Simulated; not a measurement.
# CSO (P1): convergence with smearing width

Aim: find how far smearing width must go before the results for CSO settle, at PBE. This setting moves, with any that are tied to it; all else stays.

Everything below comes from runs of the program. Logs are shortened: lines on timing, memory, paths and dates and some standing lists are left out, and cuts for length are marked.

### Step 1. The cell of the first run

The typed cell holds 3 atoms: a = 4.308 Å, b = 4.308 Å, c = 4.308 Å, α = 99.74°, β = 99.74°, γ = 99.74°.

The cell comes from a database or a generator and needn't be the stable form of this composition.

The cell isn't the ideal one: atoms moved at random, drawn with an rms of 0.05 Å.

### Step 2. With smearing width 0.3 eV

input.yaml reads:

```yaml
crystal:
  lattice:
    - [3.2939890256, 1.9017854506, 2.0235195782]
    - [-3.2939890256, 1.9017854506, 2.0235195782]
    - [0.0, -3.8035709013, 2.0235195782]
  atoms:
    - { symbol: S, position: [0.537214, 0.541832, 0.538745] }
    - { symbol: O, position: [0.988302, 0.998034, 0.99781] }
    - { symbol: C, position: [0.803693, 0.807452, 0.796193] }
hamiltonian:
  xc: pbe
  pseudopotentials: { kind: nc }
kpoints:
  mp_grid: { grid: [5, 5, 5] }
scf:
  occupations: { method: gaussian, width: 0.3 }
output:
  forces: true
  stress: true
  eigenvalues: true
```

Potentials or basis: PseudoDojo standard (PBE files) with NC.

The run is started by

```console
$ dft run input.yaml --threads 2 --pin off --max-ram 5632MiB --backend cpu --events-out ev --progress --plain --runs-dir out
```

Wall time 33 s (2 threads of Intel Xeon at 2.50GHz (Skylake/Cascade Lake), shared host); peak memory 0.54 GiB.

Results:

- Free energy: -926.7835 eV
- Pressure: -1.4 GPa
- Largest force: 1.399 eV/Å
- Band gap on the k mesh: 4.71 eV, indirect (least direct gap 4.83 eV)

### Step 3. With smearing width 0.2 eV

Edit input.yaml of step 2 so:

```diff
@@ -15,3 +15,3 @@
 scf:
-  occupations: { method: gaussian, width: 0.3 }
+  occupations: { method: gaussian, width: 0.2 }
 output:
```

Potentials or basis: PseudoDojo standard (PBE files) with NC.

The run is started by

```console
$ dft run input.yaml --threads 2 --pin off --max-ram 5632MiB --backend cpu --events-out ev --progress --plain --runs-dir out
```

It took 34 s on 2 threads of Intel Xeon at 2.50GHz (Skylake/Cascade Lake), shared host; peak memory 0.54 GiB.

What came out:

```
Free energy            : -926.7835 eV
Pressure               : -1.4 GPa
Largest force          : 1.399 eV/Å
Band gap on the k mesh : 4.71 eV, indirect (least direct gap 4.83 eV)
```

### Step 4. With smearing width 0.15 eV

Edit input.yaml of step 3 so:

```diff
@@ -15,3 +15,3 @@
 scf:
-  occupations: { method: gaussian, width: 0.2 }
+  occupations: { method: gaussian, width: 0.15 }
 output:
```

The run is started by

```console
$ dft run input.yaml --threads 2 --pin off --max-ram 5632MiB --backend cpu --events-out ev --progress --plain --runs-dir out
```

Run time: 37 s. Hardware: 2 threads of Intel Xeon at 2.50GHz (Skylake/Cascade Lake), shared host; peak memory 0.54 GiB.

What came out:

- Free energy: -926.7835 eV
- Pressure: -1.4 GPa
- Largest force: 1.399 eV/Å
- Band gap on the k mesh: 4.71 eV, indirect (least direct gap 4.83 eV)

### Step 5. With smearing width 0.1 eV

Edit input.yaml of step 4 so:

```diff
@@ -15,3 +15,3 @@
 scf:
-  occupations: { method: gaussian, width: 0.15 }
+  occupations: { method: gaussian, width: 0.1 }
 output:
```

The run is started by

```console
$ dft run input.yaml --threads 2 --pin off --max-ram 5632MiB --backend cpu --events-out ev --progress --plain --runs-dir out
```

It took 36 s on 2 threads of Intel Xeon at 2.50GHz (Skylake/Cascade Lake), shared host; peak memory 0.54 GiB.

Results:

```
Free energy            : -926.7835 eV
Pressure               : -1.4 GPa
Largest force          : 1.399 eV/Å
Band gap on the k mesh : 4.71 eV, indirect (least direct gap 4.83 eV)
```

### Step 6. With smearing width 0.05 eV

Edit input.yaml of step 5 so:

```diff
@@ -15,3 +15,3 @@
 scf:
-  occupations: { method: gaussian, width: 0.1 }
+  occupations: { method: gaussian, width: 0.05 }
 output:
```

Potentials or basis: PseudoDojo standard (PBE files) with NC.

The run is started by

```console
$ dft run input.yaml --threads 2 --pin off --max-ram 5632MiB --backend cpu --events-out ev --progress --plain --runs-dir out
```

Run time: 36 s. Hardware: 2 threads of Intel Xeon at 2.50GHz (Skylake/Cascade Lake), shared host; peak memory 0.54 GiB.

The run converged. Its results:

| Item | Value |
| --- | --- |
| Free energy | -926.7835 eV |
| Pressure | -1.4 GPa |
| Largest force | 1.399 eV/Å |
| Band gap on the k mesh | 4.71 eV, indirect (least direct gap 4.83 eV) |

### Step 7. With smearing width 0.025 eV

Edit input.yaml of step 6 so:

```diff
@@ -15,3 +15,3 @@
 scf:
-  occupations: { method: gaussian, width: 0.05 }
+  occupations: { method: gaussian, width: 0.025 }
 output:
```

The run is started by

```console
$ dft run input.yaml --threads 2 --pin off --max-ram 5632MiB --backend cpu --events-out ev --progress --plain --runs-dir out
```

It took 35 s on 2 threads of Intel Xeon at 2.50GHz (Skylake/Cascade Lake), shared host; peak memory 0.54 GiB.

It converged, with:

- Free energy: -926.7835 eV
- Pressure: -1.4 GPa
- Largest force: 1.399 eV/Å
- Band gap on the k mesh: 4.71 eV, indirect (least direct gap 4.83 eV)

### Step 8. With smearing width 0.01 eV

Edit input.yaml of step 7 so:

```diff
@@ -15,3 +15,3 @@
 scf:
-  occupations: { method: gaussian, width: 0.025 }
+  occupations: { method: gaussian, width: 0.01 }
 output:
```

The run is started by

```console
$ dft run input.yaml --threads 2 --pin off --max-ram 5632MiB --backend cpu --events-out ev --progress --plain --runs-dir out
```

Run time: 35 s. Hardware: 2 threads of Intel Xeon at 2.50GHz (Skylake/Cascade Lake), shared host; peak memory 0.54 GiB.

It converged, with:

- Free energy: -926.7835 eV
- Pressure: -1.4 GPa
- Largest force: 1.399 eV/Å
- Band gap on the k mesh: 4.71 eV, indirect (least direct gap 4.83 eV)

### Step 9. With smearing width 0.005 eV

Edit input.yaml of step 8 so:

```diff
@@ -15,3 +15,3 @@
 scf:
-  occupations: { method: gaussian, width: 0.01 }
+  occupations: { method: gaussian, width: 0.005 }
 output:
```

Potentials or basis: PseudoDojo standard (PBE files) with NC.

The run is started by

```console
$ dft run input.yaml --threads 2 --pin off --max-ram 5632MiB --backend cpu --events-out ev --progress --plain --runs-dir out
```

What it wrote:

```text
Warning: RAYON_NUM_THREADS=2 ignored (pool sized by the plan → 2); use --threads N
Engine: dft, x86_64-unknown-linux-gnu
Pseudopotentials: kind: nc
Pseudopotential: S, nc, valence charge 6, recommended cutoff 770 eV (normal), S.nc.paw (PseudoDojo's, or run here from an input of PseudoDojo's: the run reads no file of this project's for it)
Pseudopotential: O, nc, valence charge 6, recommended cutoff 1240 eV (normal), O.nc.paw
Pseudopotential: C, nc, valence charge 4, recommended cutoff 1115.666836 eV (normal), C.nc.paw
Functional definition: PBE
  parameter kappa = 0.804
  parameter beta = 0.06672455060314922
  exchange = pbe_x(kappa = kappa, mu = beta*pi^2/3)
  correlation = pbe_c(beta = beta)
Crystal: 3 atoms, lattice volume = 76.058 Å³
Basis set: ecut = 1240 eV, 7499 PW (Γ), exchange–correlation on 100×100×100 points (8 copies of the dense FFT grid, shifted against one another)
Bands: 12, of which v1, the nominal top of the filled ones, is band 8 counted from 1 (7 counted from 0)
Symmetry: 1 space group operations
Space group: P1 (ITA 1), of the structure as read, at distance tolerance 4.2e-5 Å
k-points: 63 of 125 (time reversal used)
Non-local potential: S, projectors of the file, l = 0: 2, l = 1: 2, l = 2: 2
Non-local potential: O, projectors of the file, l = 0: 2, l = 1: 2, l = 2: 1
Non-local potential: C, projectors of the file, l = 0: 2, l = 1: 2
Initial density: superposition of atomic densities (chi_scale 0.1, normalization cell, long waves kept (reshape's long-wave potential 0.09 eV rms))
Initial wavefunctions: pseudopotential atomic-orbital guess
Functional: x = pbe(κ = 0.804, μ = 0.2195149727645171), c = pbe(β = 0.06672455060314922)
SCF iter   1: F=—  HF=-927.603392 eV  |F-HF|=—  |Δ(HF+E_count)|=         —  Δρ=5.85e-2  dr2=2.35e0  ethr=3.10e-3  ⟨swp⟩=8.9  Hψ=7337  notcnv=0
preconditioner: auto → none  [insulator: Δε(μ)=5.092 eV  Ē_g=11.448 eV  σ=0.005 eV  W_gap=1.00  n_scr=12 (ndim 8)  ℏωp=15.9 eV  f_vac=0.105  D(μ)=0.00/eV (n_scr^D=0)  ε∞_Penn≈2.9]
SCF iter   2: F=—  HF=-926.945483 eV  |F-HF|=—  |Δ(HF+E_count)|=   6.58e-1  Δρ=3.51e-2  dr2=7.15e-1  ethr=3.10e-3  ⟨swp⟩=4.0  Hψ=2494  notcnv=0
SCF iter   3: F=—  HF=-926.844294 eV  |F-HF|=—  |Δ(HF+E_count)|=   1.01e-1  Δρ=2.34e-2  dr2=2.94e-1  ethr=3.10e-3  ⟨swp⟩=3.0  Hψ=2239  notcnv=0
SCF iter   4: F=—  HF=-926.787376 eV  |F-HF|=—  |Δ(HF+E_count)|=   5.69e-2  Δρ=7.65e-3  dr2=2.13e-2  ethr=1.84e-3  ⟨swp⟩=2.5  Hψ=1273  notcnv=0
SCF iter   5: F=—  HF=-926.785091 eV  |F-HF|=—  |Δ(HF+E_count)|=   2.29e-3  Δρ=3.16e-3  dr2=8.48e-3  ethr=1.33e-4  ⟨swp⟩=3.5  Hψ=1886  notcnv=0
SCF iter   6: F=—  HF=-926.783389 eV  |F-HF|=—  |Δ(HF+E_count)|=   1.70e-3  Δρ=5.57e-4  dr2=1.60e-4  ethr=5.30e-5  ⟨swp⟩=2.8  Hψ=1181  notcnv=0
SCF iter   7: F=—  HF=-926.783391 eV  |F-HF|=—  |Δ(HF+E_count)|=   1.89e-6  Δρ=1.30e-4  dr2=6.04e-6  ethr=1.00e-6  ⟨swp⟩=3.5  Hψ=1878  notcnv=0
SCF iter   8: F=—  HF=-926.783453 eV  |F-HF|=—  |Δ(HF+E_count)|=   6.24e-5  Δρ=2.55e-5  dr2=1.86e-7  ethr=3.77e-8  ⟨swp⟩=2.4  Hψ=1288  notcnv=0
SCF iter   9: F=-926.783454 eV  HF=-926.783454 eV  |F-HF|=2.80e-9  |Δ(HF+E_count)|=   1.02e-7  Δρ=4.10e-6  dr2=1.09e-8  ethr=6.25e-10  ⟨swp⟩=7.2  Hψ=4606  notcnv=0
SCF 1 converged in 9 iterations: F = -926.783454 eV  dr2 = 1.09e-8
SCF converged after 9 iterations
Free energy (F): -926.783454 eV
Harris-Foulkes:  -926.783454 eV  (|F-HF|=2.80e-9)
Internal energy: -926.783454 eV  (E = F + TS)
E sigma→0 (E₀):  -926.783454 eV
Fermi energy:    0.717078 eV
--- Per-component energies (eV) ---
  E_band       = -136.078530
  E_kinetic    = 525.051429
  E_local      = -1066.129566  (includes V_loc(G=0)·N_el)
  E_nonlocal   = -35.581357
  E_hartree    = 355.315287
  E_xc         = -267.037377
  E_vxc        = -270.050154  (∫ρ·V_xc dr)
  E_ewald      = -438.401870
  E_smearing   = -0.000000  (= −TS)
  E_closure    = 0.000000  (closes the sum)
  Σ components = -926.783454   (vs F -926.783454, Δ=0.00e0)
--- Forces (eV/Å), atoms counted from 1 ---
  atom   1  S      0.04274853     0.18162675     1.38661364
  atom   2  O      0.06229419     0.21390369    -0.20978207
  atom   3  C     -0.10504461    -0.39553547    -1.17686322
  max |Σ_I F_I| component: 3.17e-5 eV/Å
--- Stress (GPa, compression-positive) ---
        0.311047      -0.013888       0.002479
       -0.013888       0.279323      -0.069765
        0.002479      -0.069765      -4.904142
  P = ⅓ Tr σ = -1.4379 GPa (-14.379 kbar)
--- Band table (eV; the first three rows and the last of 63) ---
  k-point 0: bands = ["-23.0819", "-14.7980", "-8.2631", "-5.9579", "-5.9524", "-5.7917", "-1.7676", "-1.7546", "3.0718", "3.1329", "3.8932", "6.5945"]
  k-point 1: bands = ["-23.0791", "-14.7956", "-8.1512", "-6.0964", "-5.9592", "-5.9021", "-1.8903", "-1.7110", "3.1596", "3.2147", "4.5376", "6.5970"]
  k-point 2: bands = ["-23.0747", "-14.7917", "-7.9211", "-6.4182", "-6.0280", "-5.9651", "-2.0717", "-1.6377", "3.2332", "3.5353", "5.8109", "6.6123"]
  k-point 62: bands = ["-23.0715", "-14.7440", "-8.2536", "-6.2637", "-6.0615", "-5.8601", "-1.8787", "-1.8072", "3.2319", "3.3121", "5.1676", "7.0234"]
```

It took 32 s on 2 threads of Intel Xeon at 2.50GHz (Skylake/Cascade Lake), shared host; peak memory 0.54 GiB.

Results:

```
Free energy            : -926.7835 eV
Pressure               : -1.4 GPa
Largest force          : 1.399 eV/Å
Band gap on the k mesh : 4.71 eV, indirect (least direct gap 4.83 eV)
```

### Step 10. Summary

| smearing width | energy less the tightest run, at zero smearing (meV/atom) | SCF cycles | CPU time (s) | peak memory (GiB) |
| --- | --- | --- | --- | --- |
| 0.3 eV | 0.00 | 9 | 46 | 0.54 |
| 0.2 eV | 0.00 | 9 | 48 | 0.54 |
| 0.15 eV | 0.00 | 9 | 48 | 0.54 |
| 0.1 eV | 0.00 | 9 | 49 | 0.54 |
| 0.05 eV | 0.00 | 9 | 51 | 0.54 |
| 0.025 eV | 0.00 | 9 | 50 | 0.54 |
| 0.01 eV | 0.00 | 9 | 52 | 0.54 |
| 0.005 eV | 0.00 | 9 | 52 | 0.54 |

Against the tightest run, the energy stays within 1 meV/atom from 0.3 eV on. The tightest run that finished is the yardstick and may itself not be fully converged.

Caveats: odd divisions of the mesh miss points on the zone boundary, where band edges often lie, so the gap on the mesh can be too wide.
